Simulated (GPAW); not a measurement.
# Ta2Se (P4/nmm) in GPAW: relaxation of cell and atoms with PBEsol+D4

Aim: the relaxation of cell and atoms of Ta2Se with PBEsol+D4.

All numbers are computed with GPAW 26.7.0; they aren't measurements. Logs are shortened: lines on timing, memory, paths and dates and some standing lists are left out, and cuts for length are marked. The log counts tension as positive stress, the text compression.

**1. The crystal as given**

Symmetry: P4/nmm, No. 129, tetragonal system. The conventional cell has a = 3.375 Å, b = 3.375 Å, c = 9.832 Å, α = 90.00°, β = 90.00°, γ = 90.00°. Ta (site symmetry 4mm) has 9 Ta at 2.83 to 3.17 Å and 1 Se at 2.84 Å as nearest neighbours. Ta (site symmetry 4mm) is surrounded by 4 Se at 2.67 Å and 4 Ta at 2.90 Å. Around Se (site symmetry 4mm) lie 5 Ta at 2.67 to 2.84 Å.

**2. Relaxation of cell and atoms, PBEsol+D4**

File run.py:

```python
from ase.calculators.mixing import SumCalculator
from ase.filters import FrechetCellFilter
from ase.io import read, write
from ase.optimize import BFGS
from dftd4.ase import DFTD4
from gpaw import GPAW, PW, setup_paths

setup_paths.insert(0, '.')

atoms = read('POSCAR')

calc = GPAW(mode=PW(600),
            xc='PBEsol',
            kpts={'size': (5, 5, 2), 'gamma': True},
            occupations={'name': 'fermi-dirac', 'width': 0.05},
            nbands=56,
            convergence={'density': 1e-05, 'energy': 1e-05},
            maxiter=150,
            txt='gpaw.txt')
atoms.calc = SumCalculator([calc, DFTD4(method='pbesol')])
opt = BFGS(FrechetCellFilter(atoms), trajectory='relax.traj', logfile='-')
done = opt.run(fmax=0.02, steps=100)
calc.write('gs.gpw')
write('result.traj', atoms)
print('Converged:', done)
print('Cell:', atoms.cell.cellpar().round(4))
print('Volume:', round(atoms.get_volume(), 4))
print(atoms.get_scaled_positions().round(5))
```

File POSCAR:

```
Ta2Se
1.0
    3.3750000000      0.0000000000      0.0000000000
    0.0000000000      3.3750000000      0.0000000000
    0.0000000000      0.0000000000      9.8320000000
Ta Se
4 2
Direct
    0.0000000000      0.5000000000      0.9224000000
    0.5000000000      0.0000000000      0.0776000000
    0.0000000000      0.5000000000      0.2447000000
    0.5000000000      0.0000000000      0.7553000000
    0.0000000000      0.5000000000      0.6335000000
    0.5000000000      0.0000000000      0.3665000000
```

Potentials or basis: PAW data sets generated in the run's folder for this functional, pw.

Run with:

```console
gpaw-setup -f PBEsol Se Ta
OMP_NUM_THREADS=1 python run.py
```

gpaw.txt:

```text
__  _  _
 | _ |_)|_||  |
 |__||  | ||/\| - 26.7.0

Input parameters:
  mode=PW(ecut=600.0),
  convergence={'density': 1e-05, 'energy': 1e-05},
  kpts=MonkhorstPack(size=(5, 5, 2), gamma=True),
  maxiter=150,
  nbands=56,
  occupations=Occupations(name='fermi-dirac', width=0.05),
  xc=XC(name='PBEsol')

Diagonalizing LCAO Hamiltonian
Converting LCAO to pw mode
   .-------.
  /|       |
 *Ta       |
 | |       |
 | |       |
 |Se Ta    |
 | |       |
 | |       |
 | |       |
 | |       |
 |Ta Se    |
 | |       |
 | .-------.
 |/  Ta   /
 *-------*

Atoms  # Å, Bohr magnetons
|   | symbol |        x |        y |        z |    initial magnetic moments |
|---|--------|----------|----------|----------|-----------------------------|
| 0 |     Ta | 0.000000 | 1.687500 | 9.069037 | ( 0.0000,  0.0000,  0.0000) |
| 1 |     Ta | 1.687500 | 0.000000 | 0.762963 | ( 0.0000,  0.0000,  0.0000) |
| 2 |     Ta | 0.000000 | 1.687500 | 2.405890 | ( 0.0000,  0.0000,  0.0000) |
| 3 |     Ta | 1.687500 | 0.000000 | 7.426110 | ( 0.0000,  0.0000,  0.0000) |
| 4 |     Se | 0.000000 | 1.687500 | 6.228572 | ( 0.0000,  0.0000,  0.0000) |
| 5 |     Se | 1.687500 | 0.000000 | 3.603428 | ( 0.0000,  0.0000,  0.0000) |

Unit cell  # Å
| periodic |        x |        y |        z |  lengths |    angles |
|----------|----------|----------|----------|----------|-----------|
|      yes | 3.375000 | 0.000000 | 0.000000 | 3.375000 | 90.000000 |
|      yes | 0.000000 | 3.375000 | 0.000000 | 3.375000 | 90.000000 |
|      yes | 0.000000 | 0.000000 | 9.832000 | 9.832000 | 90.000000 |

Number of symmetries: 8
Symmetry operations  # r_c * U_cc + t_c -> r_c
|   | kind |            matrix            |
|---|------|------------------------------|
| 0 |  E   |  1, 0, 0,  0, 1, 0,  0, 0, 1 |
| 1 |  σ   |  1, 0, 0,  0,-1, 0,  0, 0, 1 |
| 2 |  C2  |  0, 1, 0,  1, 0, 0,  0, 0,-1 |
| 3 |  S4  |  0, 1, 0, -1, 0, 0,  0, 0,-1 |
| 4 |  S4  |  0,-1, 0,  1, 0, 0,  0, 0,-1 |
| 5 |  C2  |  0,-1, 0, -1, 0, 0,  0, 0,-1 |
| 6 |  σ   | -1, 0, 0,  0, 1, 0,  0, 0, 1 |
| 7 |  C2  | -1, 0, 0,  0,-1, 0,  0, 0, 1 |

BZ-sampling:
  Number of BZ points: 50
  Number of IBZ points: 12
[... 186 lines left out ...]
No gap
No difference between direct/indirect transitions

Stress tensor  # eV/Ang^3
|        x |        y |        z |
|----------|----------|----------|
| 0.017012 | 0.000000 | 0.000000 |
| 0.000000 | 0.017012 | 0.000000 |
| 0.000000 | 0.000000 | 0.016684 |

Forces  # eV/Ang
|        x |       y |        z |
|----------|---------|----------|
|  0.00000 | 0.00000 |  0.15402 |  # Ta   0
| -0.00000 | 0.00000 | -0.15402 |  # Ta   1
|  0.00000 | 0.00000 | -0.09188 |  # Ta   2
|  0.00000 | 0.00000 |  0.09188 |  # Ta   3
|  0.00000 | 0.00000 |  0.20055 |  # Se   4
|  0.00000 | 0.00000 | -0.20055 |  # Se   5

Interpolating wave functions to new cell

        Ta

           Ta
        Se

           Se
        Ta

           Ta

Atoms  # Å, Bohr magnetons
|   | symbol |         x |         y |        z |    initial magnetic moments |
|---|--------|-----------|-----------|----------|-----------------------------|
| 0 |     Ta |  0.000000 |  1.685412 | 9.060086 | ( 0.0000,  0.0000,  0.0000) |
| 1 |     Ta |  1.685412 | -0.000000 | 0.759904 | ( 0.0000,  0.0000,  0.0000) |
| 2 |     Ta | -0.000000 |  1.685412 | 2.401689 | ( 0.0000,  0.0000,  0.0000) |
| 3 |     Ta |  1.685412 | -0.000000 | 7.418300 | ( 0.0000,  0.0000,  0.0000) |
| 4 |     Se | -0.000000 |  1.685412 | 6.223675 | ( 0.0000,  0.0000,  0.0000) |
| 5 |     Se |  1.685412 | -0.000000 | 3.596315 | ( 0.0000,  0.0000,  0.0000) |

Unit cell  # Å
| periodic |        x |         y |         z |  lengths |    angles |
|----------|----------|-----------|-----------|----------|-----------|
|      yes | 3.370824 |  0.000000 |  0.000000 | 3.370824 | 90.000000 |
|      yes | 0.000000 |  3.370824 | -0.000000 | 3.370824 | 90.000000 |
|      yes | 0.000000 | -0.000000 |  9.819990 | 9.819990 | 90.000000 |

Number of symmetries: 8
Symmetry operations  # r_c * U_cc + t_c -> r_c
|   | kind |            matrix            |
|---|------|------------------------------|
| 0 |  E   |  1, 0, 0,  0, 1, 0,  0, 0, 1 |
| 1 |  σ   |  1, 0, 0,  0,-1, 0,  0, 0, 1 |
| 2 |  C2  |  0, 1, 0,  1, 0, 0,  0, 0,-1 |
| 3 |  S4  |  0, 1, 0, -1, 0, 0,  0, 0,-1 |
| 4 |  S4  |  0,-1, 0,  1, 0, 0,  0, 0,-1 |
| 5 |  C2  |  0,-1, 0, -1, 0, 0,  0, 0,-1 |
| 6 |  σ   | -1, 0, 0,  0, 1, 0,  0, 0, 1 |
| 7 |  C2  | -1, 0, 0,  0,-1, 0,  0, 0, 1 |

BZ-sampling:
  Number of BZ points: 50
  Number of IBZ points: 12
[... 165 lines left out ...]
|         22 |         7.277 |     2.000 |
|         23 |         8.034 |     2.000 |
|         24 |         8.141 |     2.000 |
|         25 |         8.141 |     2.000 |
|         26 |         8.692 |     2.000 |
|         27 |         8.692 |     2.000 |
[... 8 lines left out ...]
|         36 |        12.922 |     0.000 |
|         37 |        13.335 |     0.000 |
|        ... |               |           |
|         55 |        23.810 |     0.000 |

No gap
No difference between direct/indirect transitions

Stress tensor  # eV/Ang^3
|         x |        y |         z |
|-----------|----------|-----------|
|  0.012561 | 0.000000 | -0.000000 |
|  0.000000 | 0.012561 |  0.000000 |
| -0.000000 | 0.000000 |  0.012274 |

Forces  # eV/Ang
|        x |        y |        z |
|----------|----------|----------|
|  0.00000 | -0.00000 |  0.11980 |  # Ta   0
| -0.00000 |  0.00000 | -0.11980 |  # Ta   1
| -0.00000 |  0.00000 | -0.08010 |  # Ta   2
|  0.00000 | -0.00000 |  0.08010 |  # Ta   3
|  0.00000 | -0.00000 |  0.14974 |  # Se   4
| -0.00000 |  0.00000 | -0.14974 |  # Se   5

Interpolating wave functions to new cell

        Ta

           Ta
        Se

           Se
        Ta

           Ta

Atoms  # Å, Bohr magnetons
|   | symbol |        x |         y |        z |    initial magnetic moments |
|---|--------|----------|-----------|----------|-----------------------------|
| 0 |     Ta | 0.000000 |  1.675159 | 9.015265 | ( 0.0000,  0.0000,  0.0000) |
| 1 |     Ta | 1.675159 | -0.000000 | 0.745788 | ( 0.0000,  0.0000,  0.0000) |
| 2 |     Ta | 0.000000 |  1.675159 | 2.380898 | ( 0.0000,  0.0000,  0.0000) |
| 3 |     Ta | 1.675159 | -0.000000 | 7.380155 | ( 0.0000,  0.0000,  0.0000) |
| 4 |     Se | 0.000000 |  1.675159 | 6.197898 | ( 0.0000,  0.0000,  0.0000) |
| 5 |     Se | 1.675159 | -0.000000 | 3.563155 | ( 0.0000,  0.0000,  0.0000) |

Unit cell  # Å
| periodic |        x |         y |         z |  lengths |    angles |
|----------|----------|-----------|-----------|----------|-----------|
|      yes | 3.350318 | -0.000000 |  0.000000 | 3.350318 | 90.000000 |
|      yes | 0.000000 |  3.350318 | -0.000000 | 3.350318 | 90.000000 |
|      yes | 0.000000 | -0.000000 |  9.761053 | 9.761053 | 90.000000 |

Number of symmetries: 8
Symmetry operations  # r_c * U_cc + t_c -> r_c
|   | kind |            matrix            |
|---|------|------------------------------|
| 0 |  E   |  1, 0, 0,  0, 1, 0,  0, 0, 1 |
| 1 |  σ   |  1, 0, 0,  0,-1, 0,  0, 0, 1 |
| 2 |  C2  |  0, 1, 0,  1, 0, 0,  0, 0,-1 |
| 3 |  S4  |  0, 1, 0, -1, 0, 0,  0, 0,-1 |
| 4 |  S4  |  0,-1, 0,  1, 0, 0,  0, 0,-1 |
| 5 |  C2  |  0,-1, 0, -1, 0, 0,  0, 0,-1 |
| 6 |  σ   | -1, 0, 0,  0, 1, 0,  0, 0, 1 |
| 7 |  C2  | -1, 0, 0,  0,-1, 0,  0, 0, 1 |

BZ-sampling:
  Number of BZ points: 50
  Number of IBZ points: 12
[... 207 lines left out ...]
        Ta

           Ta
        Se

           Se
        Ta

           Ta

Atoms  # Å, Bohr magnetons
|   | symbol |        x |         y |        z |    initial magnetic moments |
|---|--------|----------|-----------|----------|-----------------------------|
| 0 |     Ta | 0.000000 |  1.675237 | 9.014867 | ( 0.0000,  0.0000,  0.0000) |
| 1 |     Ta | 1.675237 | -0.000000 | 0.746651 | ( 0.0000,  0.0000,  0.0000) |
| 2 |     Ta | 0.000000 |  1.675237 | 2.381099 | ( 0.0000,  0.0000,  0.0000) |
| 3 |     Ta | 1.675237 | -0.000000 | 7.380420 | ( 0.0000,  0.0000,  0.0000) |
| 4 |     Se | 0.000000 |  1.675237 | 6.196574 | ( 0.0000,  0.0000,  0.0000) |
| 5 |     Se | 1.675237 | -0.000000 | 3.564945 | ( 0.0000,  0.0000,  0.0000) |

Unit cell  # Å
| periodic |         x |         y |         z |  lengths |    angles |
|----------|-----------|-----------|-----------|----------|-----------|
|      yes |  3.350475 |  0.000000 | -0.000000 | 3.350475 | 90.000000 |
|      yes | -0.000000 |  3.350475 | -0.000000 | 3.350475 | 90.000000 |
|      yes |  0.000000 | -0.000000 |  9.761519 | 9.761519 | 90.000000 |

Number of symmetries: 8
Symmetry operations  # r_c * U_cc + t_c -> r_c
|   | kind |            matrix            |
|---|------|------------------------------|
| 0 |  E   |  1, 0, 0,  0, 1, 0,  0, 0, 1 |
| 1 |  σ   |  1, 0, 0,  0,-1, 0,  0, 0, 1 |
| 2 |  C2  |  0, 1, 0,  1, 0, 0,  0, 0,-1 |
| 3 |  S4  |  0, 1, 0, -1, 0, 0,  0, 0,-1 |
| 4 |  S4  |  0,-1, 0,  1, 0, 0,  0, 0,-1 |
| 5 |  C2  |  0,-1, 0, -1, 0, 0,  0, 0,-1 |
| 6 |  σ   | -1, 0, 0,  0, 1, 0,  0, 0, 1 |
| 7 |  C2  | -1, 0, 0,  0,-1, 0,  0, 0, 1 |
[... 3176 lines left out ...]
Stress tensor  # eV/Ang^3
|         x |         y |         z |
|-----------|-----------|-----------|
| -0.011842 |  0.000000 | -0.000000 |
|  0.000000 | -0.011842 | -0.000000 |
| -0.000000 | -0.000000 | -0.011832 |

Forces  # eV/Ang
|        x |        y |        z |
|----------|----------|----------|
| -0.00000 | -0.00000 |  0.01915 |  # Ta   0
|  0.00000 |  0.00000 | -0.01915 |  # Ta   1
| -0.00000 | -0.00000 |  0.00196 |  # Ta   2
|  0.00000 |  0.00000 | -0.00196 |  # Ta   3
| -0.00000 | -0.00000 |  0.00953 |  # Se   4
|  0.00000 |  0.00000 | -0.00953 |  # Se   5

# Writing to gs.gpw (mode='')
```

Run time: 11 min. Hardware: 1 thread of Arm Neoverse V1, shared host; peak memory 0.33 GiB.

Results:

| Quantity | Value |
| --- | --- |
| Free energy | -54.3401 eV |
| Relaxed volume | 18.01 Å³/atom |
| Relaxed cell | a = 3.349 Å, b = 3.349 Å, c = 9.633 Å, α = 90.00°, β = 90.00°, γ = 90.00° |
| Space group after relaxing (to 0.05 Å) | P4/nmm (No. 129) |
| Energy gained by relaxing | 7.6 meV/atom |
| Ionic steps | 16 |
| Pressure after relaxing | 0.0 GPa |
| Largest force after relaxing | 0.014 eV/Å |
| Band gap on the k mesh | none (metal or under the smearing width) |
| Dispersion energy per atom | -0.220 eV |

Forces on the atoms (eV/Å):
```
Ta   0.000  0.000  0.014
Ta   0.000  0.000 -0.014
Ta   0.000  0.000  0.005
Ta   0.000  0.000 -0.005
Se   0.000  0.000 -0.003
Se   0.000  0.000  0.003
```

The path:
| step | energy change (eV) | largest force (eV/Å) | pressure (GPa) | volume (Å³) |
| --- | --- | --- | --- | --- |
| 1 | 0.0000 | 0.1900 | -4.44 | 111.99 |
| 2 | -0.0123 | 0.1391 | -3.75 | 111.58 |
| 3 | -0.0391 | 0.1065 | -0.16 | 109.56 |
| 4 | -0.0394 | 0.0913 | -0.23 | 109.58 |
| 5 | -0.0406 | 0.0681 | -0.29 | 109.44 |
| 6 | -0.0410 | 0.0850 | -0.18 | 109.29 |
| 7 | -0.0416 | 0.0916 | 0.03 | 109.00 |
| 8 | -0.0422 | 0.0711 | 0.14 | 108.76 |
| 9 | -0.0429 | 0.0430 | 0.16 | 108.55 |
| 10 | -0.0435 | 0.0548 | 0.08 | 108.46 |
| 11 | -0.0441 | 0.0579 | -0.03 | 108.40 |
| 12 | -0.0447 | 0.0702 | -0.09 | 108.32 |
| 13 | -0.0452 | 0.0558 | -0.08 | 108.21 |
| 14 | -0.0456 | 0.0520 | -0.01 | 108.10 |
| 15 | -0.0457 | 0.0371 | 0.04 | 108.04 |
| 16 | -0.0458 | 0.0138 | 0.04 | 108.04 |

Final structure:
```
CELL_PARAMETERS angstrom
3.34895 0.00000 0.00000
0.00000 3.34895 0.00000
0.00000 0.00000 9.63307
ATOMIC_POSITIONS crystal
Ta 0.00000 0.50000 0.92221
Ta 0.50000 0.00000 0.07779
Ta 0.00000 0.50000 0.24792
Ta 0.50000 0.00000 0.75208
Se 0.00000 0.50000 0.62956
Se 0.50000 0.00000 0.37044
```

Levels at points of the mesh, in eV from the Fermi level:
```
           k point  band 30  band 31  band 32  band 33  band 34  band 35
(0.00, 0.00, 0.00)    -0.25     0.08     0.08     0.29     0.29     0.61
(0.00, 0.00, 0.50)    -0.24     0.08     0.08     0.27     0.27     0.60
```

Caveat: the k mesh is coarse (spacing up to 0.37 Å⁻¹), so the values aren't converged; the real-space grid changes only in steps as the cell moves; pairwise dispersion overbinds metals, which lowers pressure and volume. Spin-orbit coupling is left out, which matters for the levels of Ta.
